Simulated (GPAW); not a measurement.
Runs of GPAW 26.7.0 on Cu. The structure is hexagonal, space group P6_3/mmc (No. 194). Conventional cell: a = 2.531 Å, b = 2.531 Å, c = 8.262 Å, α = 90.00°, β = 90.00°, γ = 120.00°. Cu (site symmetry -6m2) is surrounded by 12 Cu at 2.53 Å. Cu (site symmetry -3m) has 12 Cu at 2.53 Å as nearest neighbours. This isn't the form of Cu at room conditions, which is fcc.

| level | gap on the mesh (eV) | pressure (GPa) | relaxed volume (Å³/atom) |
| --- | --- | --- | --- |
| PBEsol+D3 | none | -0.1 | 11.01 |
| PBEsol+D4 | none | 0.0 | 11.21 |
| PBEsol+D3(BJ) | none | -0.1 | (a) |
| PBEsol | none | -0.1 | (b) |
| PBEsol+D3(BJ)+ATM | none | -0.2 | 11.13 |

Alike in all rows: task relaxation of cell and atoms; potentials or basis PAW data sets generated in the run's folder for this functional, pw; no spin polarisation; cell relaxed; k mesh 8 × 8 × 2; cutoff (eV) 600; smearing fermi-dirac 0.05 eV; the mesh is coarse, so values aren't converged.

Task: Estimate the missing entries.

Result: (a) 10.98; (b) 11.50.

Caveats: all runs use coarse meshes; with this Cu data set, volumes or pressures lay over 1.5 % or 2 GPa off other programs in two to four cells of ten; the real-space grid changes only in steps as the cell moves; pairwise dispersion overbinds metals, which lowers pressure and volume (some runs).

A gap of «none» marks a metal or a gap under the smearing width.

Time and hardware: 5 timed runs behind this (inputs of 4 atoms) needed 2.4 to 3 min of wall time each (median 2.8 min), on one thread of Intel Xeon Platinum 8488C (Sapphire Rapids). Among them: PBEsol cell relaxation, 2.4 min; PBEsol+D3 cell relaxation, 3 min. The times give a sense of scale, and aren't a controlled comparison. The hosts were shared with other jobs, which can slow a run.
